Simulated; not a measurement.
**Sr3SnO: a trial structure relaxed**

The task: take a trial cell of Sr3SnO to zero force and stress.

Method: DFT PBE, scalar-relativistic, plane waves, PAW.

1 further run of the same task is left out (it didn't finish).

**Experimental background.**

Sr₃SnO, cubic antiperovskite (Pm-3m): experimental values by technique

X-ray diffraction gives the cubic cell. Polycrystalline samples with nominal Sr deficiencies from 0 to 0.7 all have a = 5.139 ± 0.002 Å [3]. Values quoted from earlier work are 5.1394 Å for single crystals [4] and 5.13767 ± 0.00006 Å, which indexes the pattern of a nearly stoichiometric powder [2]. A superconducting, Sr-deficient batch shows split peaks, with a = 5.1450 Å for its minor phase; the splitting is attributed most likely to local differences in Sr deficiency [4]. Because it comes from split peaks of a mixed-phase sample, that cell is a poorer reference for the stoichiometric crystal than the one that indexes the nearly stoichiometric powder.

¹¹⁹Sn Mössbauer spectroscopy at room temperature gives an isomer shift, relative to BaSnO₃, of +1.82 ± 0.01 mm/s for the major absorption of nearly stoichiometric powder, assigned to Sn⁴⁻ [2]. The main peak of nominally stoichiometric samples lies at about +1.8 mm/s, matching Mg₂Sn [3]. The +1.88 mm/s quoted elsewhere from earlier work on bulk Sr₃₋ₓSnO [1] very probably refers to this same measurement, not to an independent one.

X-ray photoelectron spectroscopy (Al Kα) on a film about 100 nm thick, grown on YSZ(001) and kept in ultrahigh vacuum, places Sn 3d₅/₂ at 483.87 eV below the Fermi level for the component assigned to the bulk antiperovskite; two further components are ascribed to a surface layer [1]. This binding energy includes core-hole relaxation, so it is not directly comparable with a ground-state orbital eigenvalue.

Sources

[1] "Unusual Valence State in the Antiperovskites Sr$_3$SnO and Sr$_3$PbO Revealed by X-ray Photoelectron Spectroscopy" (2019, arXiv:1909.12270)
[2] "Negative ionic states of tin in the oxide superconductor Sr$_{3-x}$SnO revealed by M\"{o}ssbauer spectroscopy" (2019, arXiv:1911.12934)
[3] "Evolution of Superconductivity with Sr-Deficiency in Antiperovskite Oxide Sr3−xSnO" (2019, doi:10.1038/s41598-018-38403-8)
[4] "Superconductivity in the antiperovskite Dirac-metal oxide Sr$_3$SnO" (2016, arXiv:1604.06238)

The values used for the comparison:

From “Superconductivity in the antiperovskite Dirac-metal oxide Sr3SnO”, 2016, arxiv:1604.06238, for a bulk crystal of Sr3SnO: lattice constant a 5.1394 Å.

The runs below are set against these values where they give the same quantity.

**1. The starting structure**

The structure is cubic, space group Pm-3m (No. 221). The conventional cell has a = 4.970 Å, b = 4.970 Å, c = 4.970 Å, α = 90.00°, β = 90.00°, γ = 90.00°. Sr (site symmetry 4/mmm) is surrounded by 2 O at 2.49 Å. Sn (site symmetry m-3m) has 12 Sr at 3.51 Å in its first shell of neighbours. O (site symmetry m-3m) has 6 Sr at 2.49 Å in its first shell of neighbours.

As a file:

```
CELL_PARAMETERS angstrom
4.97020 0.00000 0.00000
0.00000 4.97020 0.00000
0.00000 0.00000 4.97020
ATOMIC_POSITIONS crystal
Sr 0.00000 0.50000 0.50000
Sr 0.50000 0.50000 0.00000
Sr 0.50000 0.00000 0.50000
Sn 0.00000 0.00000 0.00000
O 0.50000 0.50000 0.50000
```

Recipe of the guess: species swapped into a database cell of Mn3NiN (Pm-3m, No. 221), with Sr on the Mn sites, Sn on the Ni sites and O on the N sites. Lengths come from tabulated atomic sizes and are only a guess.

**2. Probe: one point on a coarse mesh**

input.yaml

```yaml
crystal:
  lattice:
    - [4.97019868, 0.0, 0.0]
    - [0.0, 4.97019868, 0.0]
    - [0.0, 0.0, 4.97019868]
  atoms:
    - { symbol: Sr, position: [0.0, 0.5, 0.5] }
    - { symbol: Sr, position: [0.5, 0.5, 0.0] }
    - { symbol: Sr, position: [0.5, 0.0, 0.5] }
    - { symbol: Sn, position: [0.0, 0.0, 0.0] }
    - { symbol: O, position: [0.5, 0.5, 0.5] }
basis:
  ecutwfc: 420
kpoints:
  mp_grid: { grid: [4, 4, 4] }
hamiltonian:
  xc: pbe
scf:
  occupations: { method: gaussian, width: 0.1 }
  lower_state_search: "off"
output:
  forces: true
  stress: true
  eigenvalues: true
```

Command:

```console
$ dft run input.yaml --threads 1 --pin off --max-ram 2560MiB --backend cpu --events-out ev --progress --plain --runs-dir out
```

What it wrote, shortened:

```text
[...]
SCF converged after 7 iterations
Free energy (F): -17229.044618 eV
[...]
E sigma→0 (E₀):  -17229.043231 eV
Entropy (-TS):   -0.002775 eV (-0.555 meV/atom)
Fermi energy:    10.621969 eV
[...]
--- Forces (eV/Å), atoms counted from 1 ---
  atom   1  Sr    -0.00000000     0.00000000     0.00000000
  atom   2  Sr    -0.00000000    -0.00000000     0.00000000
  atom   3  Sr    -0.00000000     0.00000000    -0.00000000
  atom   4  Sn     0.00000000     0.00000000    -0.00000000
  atom   5  O      0.00000000    -0.00000000     0.00000000
[...]
--- Stress (GPa, compression-positive) ---
        6.835118       0.000000       0.000000
       -0.000000       6.835118       0.000000
        0.000000       0.000000       6.835118
  P = ⅓ Tr σ = 6.8351 GPa (68.351 kbar)
--- Band table (eV; the first three rows and the last of 10) ---
[...]
```

It took 6 s on 1 thread of Intel Xeon at 2.50GHz (Skylake/Cascade Lake), shared host; peak memory 0.39 GiB.

Read-out: pressure 6.8 GPa, largest force 0.00 eV/Å, gap on this mesh none (metal). A guess like this is first relaxed loosely on the coarse mesh.

**3. Rough relaxation on the coarse mesh**

Changes to input.yaml since step 2:

```diff
@@ -24 +24,6 @@
   eigenvalues: true
+relax:
+  adjacent_minimum: "off"
+  f_tol: 0.04
+  max_steps: 70
+  cell: { stress_tol: 0.4 }
```

Command:

```console
$ dft run input.yaml --threads 1 --pin off --max-ram 2560MiB --backend cpu --events-out ev --progress --plain --runs-dir out
```

What it wrote:

```text
Warning: RAYON_NUM_THREADS=1 ignored (pool sized by the plan → 1); use --threads N
Engine: dft, x86_64-unknown-linux-gnu
Pseudopotentials: kind: paw
Pseudopotential: Sr, paw, valence charge 10, recommended cutoff 420 eV (normal), Sr.paw
Pseudopotential: Sn, paw, valence charge 14, recommended cutoff 420 eV (normal), Sn.paw
Pseudopotential: O, paw, valence charge 6, recommended cutoff 420 eV (normal), O.paw
Functional definition: PBE
  parameter kappa = 0.804
  parameter beta = 0.06672455060314922
  exchange = pbe_x(kappa = kappa, mu = beta*pi^2/3)
  correlation = pbe_c(beta = beta)
Crystal: 5 atoms, lattice volume = 122.778 Å³
Basis set: ecut = 420 eV, 2373 PW (Γ), exchange–correlation on 72×72×72 points (8 copies of the dense FFT grid, shifted against one another)
Bands: 30, of which v1, the nominal top of the filled ones, is band 25 counted from 1 (24 counted from 0)
Symmetry: 48 space group operations
Space group: Pm-3m (ITA 221), of the structure as read, at distance tolerance 5.0e-5 Å
k-points: 10 of 64
Non-local potential: Sr, projectors of the file, l = 0: 3, l = 1: 2, l = 2: 2
Non-local potential: Sn, projectors of the file, l = 0: 2, l = 1: 2, l = 2: 2, l = 3: 2
Non-local potential: O, projectors of the file, l = 0: 2, l = 1: 2, l = 2: 1
PAW form: soft (Blöchl's): semilocal exchange-correlation on the pseudo side does not see the compensation charge
PAW one-centre angular grid: Sr, 110 points (default); XC on 64 Gauss nodes
PAW one-centre angular grid: Sn, 590 points (default); XC on 64 Gauss nodes
PAW one-centre angular grid: O, 110 points (default); XC on 64 Gauss nodes
Initial density: superposition of atomic densities (neutral atoms: chi_scale 0, normalization atom), corrected by the library's trained network
Initial wavefunctions: pseudopotential atomic-orbital guess
Functional: x = pbe(κ = 0.804, μ = 0.2195149727645171), c = pbe(β = 0.06672455060314922)
SCF iter   1: F=—  HF=-17229.049350 eV  |F-HF|=—  |Δ(HF+E_count)|=         —  Δρ=1.74e-3  dr2=1.34e-2  ethr=1.77e-3  ⟨swp⟩=9.3  Hψ=1667  notcnv=0
preconditioner: auto → Resta (q_TF=auto, 2.349 Å⁻¹)  ε∞=3.0  [insulator: Δε(μ)=0.393 eV  Ē_g=15.740 eV  σ=0.100 eV  W_gap=0.67  n_scr=26 (ndim 8)  ℏωp=22.2 eV  f_vac=0.000  D(μ)=0.51/eV (n_scr^D=0)  ε∞_Penn≈3.0]
SCF iter   2: F=—  HF=-17229.045326 eV  |F-HF|=—  |Δ(HF+E_count)|=   4.02e-3  Δρ=1.13e-3  dr2=2.01e-3  ethr=2.68e-5  ⟨swp⟩=2.0  Hψ=609  notcnv=0
SCF iter   3: F=—  HF=-17229.044936 eV  |F-HF|=—  |Δ(HF+E_count)|=   3.90e-4  Δρ=4.36e-4  dr2=6.99e-4  ethr=4.02e-6  ⟨swp⟩=2.0  Hψ=461  notcnv=0
SCF iter   4: F=—  HF=-17229.044790 eV  |F-HF|=—  |Δ(HF+E_count)|=   1.46e-4  Δρ=2.85e-4  dr2=9.70e-5  ethr=1.40e-6  ⟨swp⟩=2.0  Hψ=379  notcnv=0
SCF iter   5: F=—  HF=-17229.044618 eV  |F-HF|=—  |Δ(HF+E_count)|=   1.72e-4  Δρ=6.84e-5  dr2=7.34e-6  ethr=1.94e-7  ⟨swp⟩=2.0  Hψ=461  notcnv=0
SCF iter   6: F=—  HF=-17229.044618 eV  |F-HF|=—  |Δ(HF+E_count)|=   1.27e-7  Δρ=1.50e-5  dr2=2.16e-7  ethr=1.47e-8  ⟨swp⟩=2.0  Hψ=405  notcnv=0
SCF iter   7: F=-17229.044618 eV  HF=-17229.044618 eV  |F-HF|=6.39e-9  |Δ(HF+E_count)|=   9.79e-8  Δρ=3.89e-6  dr2=1.40e-8  ethr=2.00e-10  ⟨swp⟩=9.9  Hψ=1504  notcnv=0
SCF 1 converged in 7 iterations: F = -17229.044618 eV  dr2 = 1.40e-8
relax step   1: F+E_penalty+E_count = -17229.04461820 eV  Δ(F+E_penalty+E_count) = +0.000e0 eV  max|allowed force component| = 1.433e-29 eV/Å  Δτ_max = 0.0000 Å  P = +6.835 GPa  Ω = 122.778 Å³  (7 SCF iters, dr2 threshold 1.00e-7 eV, accepted)
Crystal: 5 atoms, lattice volume = 141.624 Å³
Basis set: ecut = 420 eV, 2777 PW (Γ), exchange–correlation on 72×72×72 points (8 copies of the dense FFT grid, shifted against one another)
Initial density: handed on by an earlier stage of this run
Initial wavefunctions: those handed on with the density
iter 1 solved again at ethr=5.42e-5 eV; its pass at ethr=3.10e-3 eV (dr2=2.71e-2 eV) is discarded
SCF iter   1: F=—  HF=-17229.311364 eV  |F-HF|=—  |Δ(HF+E_count)|=         —  Δρ=4.15e-3  dr2=3.31e-2  ethr=5.42e-5  ⟨swp⟩=2.0  Hψ=1807  notcnv=0
eigensolver tolerance schedule calibrated: the retry pair's looser diagonalisation under-reported the residual by θ = 0.18 (0.10/decade); ethr = c·dr2/N_el runs at the constant in force after the calibration composes with the one it found (an armed cap, an earlier calibration), c = 9.4e-2
preconditioner: auto → Kerker (q_TF=auto, 2.294 Å⁻¹)  [metal: Δε(μ)=0.073 eV  Ē_g=15.724 eV  σ=0.100 eV  W_gap=0.37  n_scr=26 (ndim 8)  ℏωp=20.7 eV  f_vac=0.000  D(μ)=0.76/eV (n_scr^D=0)]
SCF iter   2: F=—  HF=-17229.307150 eV  |F-HF|=—  |Δ(HF+E_count)|=   4.21e-3  Δρ=2.44e-3  dr2=1.02e-2  ethr=5.42e-5  ⟨swp⟩=2.0  Hψ=368  notcnv=0
preconditioner: auto → Resta (q_TF=auto, 2.294 Å⁻¹)  ε∞=2.7  [insulator: Δε(μ)=0.113 eV  Ē_g=15.678 eV  σ=0.100 eV  W_gap=0.51  n_scr=26 (ndim 8)  ℏωp=20.7 eV  f_vac=0.000  D(μ)=0.66/eV (n_scr^D=0)  ε∞_Penn≈2.7]
SCF iter   3: F=—  HF=-17229.307074 eV  |F-HF|=—  |Δ(HF+E_count)|=   7.61e-5  Δρ=6.02e-4  dr2=5.41e-4  ethr=1.92e-5  ⟨swp⟩=2.0  Hψ=372  notcnv=0
SCF iter   4: F=—  HF=-17229.307213 eV  |F-HF|=—  |Δ(HF+E_count)|=   1.39e-4  Δρ=3.61e-4  dr2=1.61e-4  ethr=1.01e-6  ⟨swp⟩=2.0  Hψ=522  notcnv=0
SCF iter   5: F=—  HF=-17229.306768 eV  |F-HF|=—  |Δ(HF+E_count)|=   4.45e-4  Δρ=2.72e-4  dr2=1.01e-4  ethr=3.02e-7  ⟨swp⟩=2.6  Hψ=459  notcnv=0
SCF iter   6: F=—  HF=-17229.306755 eV  |F-HF|=—  |Δ(HF+E_count)|=   1.29e-5  Δρ=1.13e-4  dr2=1.79e-5  ethr=1.90e-7  ⟨swp⟩=2.0  Hψ=338  notcnv=0
SCF iter   7: F=—  HF=-17229.306753 eV  |F-HF|=—  |Δ(HF+E_count)|=   2.15e-6  Δρ=2.29e-5  dr2=7.16e-7  ethr=3.36e-8  ⟨swp⟩=2.0  Hψ=386  notcnv=0
SCF iter   8: F=-17229.306753 eV  HF=-17229.306753 eV  |F-HF|=6.75e-9  |Δ(HF+E_count)|=   3.02e-8  Δρ=2.71e-6  dr2=1.01e-8  ethr=9.36e-10  ⟨swp⟩=6.8  Hψ=1312  notcnv=0
SCF 2 converged in 8 iterations: F = -17229.306753 eV  dr2 = 1.01e-8
relax step   2: F+E_penalty+E_count = -17229.30675270 eV  Δ(F+E_penalty+E_count) = -2.621e-1 eV  max|allowed force component| = 7.981e-30 eV/Å  Δτ_max = 0.0000 Å  P = -1.251 GPa  Ω = 141.624 Å³  energy of the carried Pulay correction = -1.176e-2 eV  (8 SCF iters, dr2 threshold 5.00e-7 eV, accepted)
Crystal: 5 atoms, lattice volume = 138.341 Å³
Basis set: ecut = 420 eV, 2721 PW (Γ), exchange–correlation on 72×72×72 points (8 copies of the dense FFT grid, shifted against one another)
iter 1 solved again at ethr=1.44e-6 eV; its pass at ethr=3.10e-3 eV (dr2=7.19e-4 eV) is discarded
SCF iter   1: F=—  HF=-17229.324417 eV  |F-HF|=—  |Δ(HF+E_count)|=         —  Δρ=6.80e-4  dr2=8.84e-4  ethr=1.44e-6  ⟨swp⟩=2.3  Hψ=1841  notcnv=0
preconditioner: auto → Resta (q_TF=auto, 2.303 Å⁻¹)  ε∞=2.8  [insulator: Δε(μ)=0.209 eV  Ē_g=15.629 eV  σ=0.100 eV  W_gap=0.66  n_scr=26 (ndim 8)  ℏωp=20.9 eV  f_vac=0.000  D(μ)=0.50/eV (n_scr^D=0)  ε∞_Penn≈2.8]
SCF iter   2: F=—  HF=-17229.324256 eV  |F-HF|=—  |Δ(HF+E_count)|=   1.61e-4  Δρ=4.22e-4  dr2=1.49e-4  ethr=1.44e-6  ⟨swp⟩=2.0  Hψ=522  notcnv=0
SCF iter   3: F=—  HF=-17229.323856 eV  |F-HF|=—  |Δ(HF+E_count)|=   4.00e-4  Δρ=2.13e-4  dr2=7.14e-5  ethr=2.98e-7  ⟨swp⟩=2.0  Hψ=472  notcnv=0
SCF iter   4: F=—  HF=-17229.323857 eV  |F-HF|=—  |Δ(HF+E_count)|=   1.28e-6  Δρ=8.83e-5  dr2=1.03e-5  ethr=1.43e-7  ⟨swp⟩=2.0  Hψ=391  notcnv=0
SCF iter   5: F=—  HF=-17229.323861 eV  |F-HF|=—  |Δ(HF+E_count)|=   3.48e-6  Δρ=2.07e-5  dr2=7.63e-7  ethr=2.05e-8  ⟨swp⟩=2.0  Hψ=461  notcnv=0
SCF iter   6: F=-17229.323861 eV  HF=-17229.323861 eV  |F-HF|=1.39e-8  |Δ(HF+E_count)|=   3.34e-7  Δρ=4.06e-6  dr2=2.22e-8  ethr=1.00e-9  ⟨swp⟩=6.9  Hψ=1315  notcnv=0
SCF 3 converged in 6 iterations: F = -17229.323861 eV  dr2 = 2.22e-8
relax step   3: F+E_penalty+E_count = -17229.32386094 eV  Δ(F+E_penalty+E_count) = -1.711e-2 eV  max|allowed force component| = 6.114e-30 eV/Å  Δτ_max = 0.0000 Å  P = -0.211 GPa  Ω = 138.341 Å³  energy of the carried Pulay correction = -9.834e-3 eV  (6 SCF iters, dr2 threshold 5.00e-7 eV, accepted)
Initial wavefunctions: pseudopotential atomic-orbital guess (no wavefunctions were taken with the density)
iter 1 solved again at ethr=7.49e-7 eV; its pass at ethr=3.10e-3 eV (dr2=3.75e-4 eV) is discarded
SCF iter   1: F=—  HF=-17229.342825 eV  |F-HF|=—  |Δ(HF+E_count)|=         —  Δρ=5.95e-4  dr2=8.99e-5  ethr=7.49e-7  ⟨swp⟩=3.8  Hψ=2602  notcnv=0
preconditioner: auto → Resta (q_TF=auto, 2.303 Å⁻¹)  ε∞=2.8  [insulator: Δε(μ)=0.196 eV  Ē_g=15.645 eV  σ=0.100 eV  W_gap=0.65  n_scr=26 (ndim 8)  ℏωp=20.9 eV  f_vac=0.000  D(μ)=0.51/eV (n_scr^D=0)  ε∞_Penn≈2.8]
SCF iter   2: F=—  HF=-17229.342586 eV  |F-HF|=—  |Δ(HF+E_count)|=   2.39e-4  Δρ=2.91e-4  dr2=4.70e-5  ethr=1.80e-7  ⟨swp⟩=2.0  Hψ=453  notcnv=0
SCF iter   3: F=—  HF=-17229.342615 eV  |F-HF|=—  |Δ(HF+E_count)|=   2.93e-5  Δρ=1.62e-4  dr2=5.42e-6  ethr=9.41e-8  ⟨swp⟩=2.0  Hψ=398  notcnv=0
SCF iter   4: F=—  HF=-17229.342644 eV  |F-HF|=—  |Δ(HF+E_count)|=   2.86e-5  Δρ=4.00e-5  dr2=3.56e-7  ethr=1.08e-8  ⟨swp⟩=2.0  Hψ=440  notcnv=0
SCF iter   5: F=—  HF=-17229.342633 eV  |F-HF|=—  |Δ(HF+E_count)|=   1.10e-5  Δρ=5.60e-6  dr2=7.84e-9  ethr=7.12e-10  ⟨swp⟩=2.0  Hψ=443  notcnv=0
SCF iter   6: F=-17229.342633 eV  HF=-17229.342633 eV  |F-HF|=7.28e-12  |Δ(HF+E_count)|=   2.45e-8  Δρ=4.39e-7  dr2=1.11e-10  ethr=6.40e-12  ⟨swp⟩=6.2  Hψ=1287  notcnv=0
SCF 4 converged in 6 iterations: F = -17229.342633 eV  dr2 = 1.11e-10
relax step   4: F+E_penalty+E_count = -17229.34263262 eV  Δ(F+E_penalty+E_count) = -1.877e-2 eV  max|allowed force component| = 7.041e-30 eV/Å  Δτ_max = 0.0000 Å  P = -0.016 GPa  Ω = 138.341 Å³  stress off target by 1.62e-2 GPa  SCF on the basis re-selected at this cell (its energy is not comparable with the rows above)  (6 SCF iters)
basis re-selected at this cell: Δ(F+E_penalty+E_count) = -1.877e-2 eV, ΔP = +0.195 GPa vs the last step (what re-selecting the basis moved, of the pressure what is left beyond the Pulay correction that the steps carried, after the strain that the cell walked since its last selection, with what the two solves' SCF thresholds leave and, on support functions, any second-order correction that the steps lacked; it is no measure of the basis error at this ecutwfc). This SCF's stress stands 1.62e-2 GPa from its target on what of the cell is left free (relax.cell.stress_tol is 4.00e-1 GPa) and its largest allowed force component is 7.04e-30 eV/Å (relax.f_tol is 4.00e-2 eV/Å): within both
SCF converged after 6 iterations
Free energy (F): -17229.342633 eV
Harris-Foulkes:  -17229.342633 eV  (|F-HF|=7.28e-12)
Internal energy: -17229.340096 eV  (E = F + TS)
E sigma→0 (E₀):  -17229.341364 eV
Entropy (-TS):   -0.002537 eV (-0.507 meV/atom)
Fermi energy:    9.145107 eV
--- Per-component energies (eV) ---
  E_band       = -370.381571
  E_kinetic    = 1099.125149
  E_local      = -3279.088910  (includes V_loc(G=0)·N_el)
  E_nonlocal   = 621.741861
  E_hartree    = 1191.018683
  E_xc         = -977.390170
  E_vxc        = -678.092708  (∫ρ·V_xc dr)
  E_paw        = -12380.084478  (= ΣΔE_a)
  E_vpaw       = -516.107043  (= ΣTr[D̂ρ^β])
  E_aug_tail   = 0.002406  (compensation charges beyond the density's cutoff)
  E_ewald      = -3504.664638
  E_smearing   = -0.002537  (= −TS)
  E_closure    = 0.000000  (closes the sum)
  Σ components = -17229.342633   (vs F -17229.342633, Δ=0.00e0)
--- Forces (eV/Å), atoms counted from 1 ---
  atom   1  Sr    -0.00000000     0.00000000     0.00000000
  atom   2  Sr    -0.00000000    -0.00000000    -0.00000000
  atom   3  Sr     0.00000000    -0.00000000    -0.00000000
  atom   4  Sn    -0.00000000     0.00000000    -0.00000000
  atom   5  O     -0.00000000     0.00000000     0.00000000
  max |Σ_I F_I| component: 6.61e-30 eV/Å
--- Stress (GPa, compression-positive) ---
       -0.016203      -0.000000      -0.000000
       -0.000000      -0.016203       0.000000
       -0.000000       0.000000      -0.016203
  P = ⅓ Tr σ = -0.0162 GPa (-0.162 kbar)
--- Band table (eV; the first three rows and the last of 10) ---
  k-point 0: bands = ["-26.8371", "-26.7252", "-26.7252", "-11.3588", "-11.3588", "-11.3588", "-11.3523", "-11.3523", "-9.1999", "-9.1754", "-9.1754", "-9.1754", "-8.7803", "-8.7803", "-8.7803", "-8.5824", "-8.5824", "-8.5824", "1.9573", "5.6288", "5.6288", "5.6288", "8.9782", "8.9782", "9.1744", "9.1744", "9.1744", "9.7531", "9.7531", "9.7531"]
  k-point 1: bands = ["-26.8227", "-26.7390", "-26.7250", "-11.3608", "-11.3608", "-11.3588", "-11.3536", "-11.3514", "-9.7597", "-9.1266", "-9.1266", "-8.9317", "-8.7990", "-8.7990", "-8.7859", "-8.6129", "-8.6129", "-8.1730", "2.1973", "5.1088", "5.5683", "5.5683", "7.1977", "8.5794", "8.5794", "9.4629", "9.9582", "10.0075", "10.8151", "10.8151"]
  k-point 2: bands = ["-26.7998", "-26.7614", "-26.7248", "-11.3628", "-11.3628", "-11.3588", "-11.3549", "-11.3505", "-9.9989", "-9.0598", "-9.0598", "-8.9241", "-8.8396", "-8.8396", "-8.7914", "-8.6396", "-8.6396", "-7.8435", "2.4907", "4.6521", "5.5115", "5.5115", "6.2533", "8.2926", "8.2926", "10.2257", "10.2582", "11.2437", "11.4965", "11.8420"]
  k-point 9: bands = ["-26.7606", "-26.7606", "-26.7606", "-11.3591", "-11.3591", "-11.3591", "-11.3497", "-11.3497", "-10.8086", "-9.1010", "-9.1010", "-9.1010", "-8.5929", "-8.5929", "-8.5929", "-8.5564", "-8.5564", "-7.1992", "2.5738", "4.3007", "4.3007", "4.3007", "8.0348", "8.0348", "8.0348", "9.9636", "9.9636", "9.9636", "11.9301", "11.9301"]
--- Relaxed structure (3 steps of the walk, 3 accepted, 1 SCFs on fresh bases) ---
  F+E_penalty+E_count = -17229.34263262 eV   max|allowed force component| = 7.041e-30 eV/Å   (the final SCF, on the basis selected at the relaxed cell)
  cell:  # Å, volume = 138.3414 Å³
    - [5.171906986402439, 5.4166779685891e-34, -1.4765462906968809e-33]
    - [-1.0030885127016854e-34, 5.171906986402439, 0.0]
    - [-1.4765462906968809e-33, 0.0, 5.171906986402439]
  atoms:
    - { symbol: Sr, position: [4.5127087643807004e-35, 0.5, 0.5] }
    - { symbol: Sr, position: [0.5, 0.5, -1.6145648531042225e-37] }
    - { symbol: Sr, position: [0.5, -9.889209725183763e-36, 0.5] }
    - { symbol: Sn, position: [-8.565266545655929e-35, 5.045515165926122e-36, 2.4218472796559926e-37] }
    - { symbol: O, position: [0.5, 0.5, 0.5] }
```

Run time: 22 s. Hardware: 1 thread of Intel Xeon at 2.50GHz (Skylake/Cascade Lake), shared host; peak memory 0.41 GiB.

The steps of the relaxation:

```
step  energy from step 1 (eV/cell)  largest force component (eV/Å)  pressure (GPa)  volume (Å³)
   1                        0.0000                          0.0000            6.84       122.78
   2                       -0.2621                          0.0000           -1.25       141.62
   3                       -0.2792                          0.0000           -0.21       138.34
   4                       -0.2980                          0.0000           -0.02       138.34
```

Step 1 is the start. Step 4 repeats the geometry before it on a plane-wave basis chosen anew for that cell, so its energy need not be comparable with the rows above.

|  | before | after | change |
| --- | --- | --- | --- |
| a (Å) | 4.970 | 5.172 | +4.1 % |
| b (Å) | 4.970 | 5.172 | +4.1 % |
| c (Å) | 4.970 | 5.172 | +4.1 % |
| volume (Å³/atom) | 24.56 | 27.67 | +12.7 % |
| shortest distance (Å) | 2.485 | 2.586 | +4.1 % |
| space group (0.01 Å) | Pm-3m | Pm-3m | same |

The run keeps the 48 symmetry operations of the start, so it could not have lowered the symmetry.

(Part 1 of 2 ends here.)
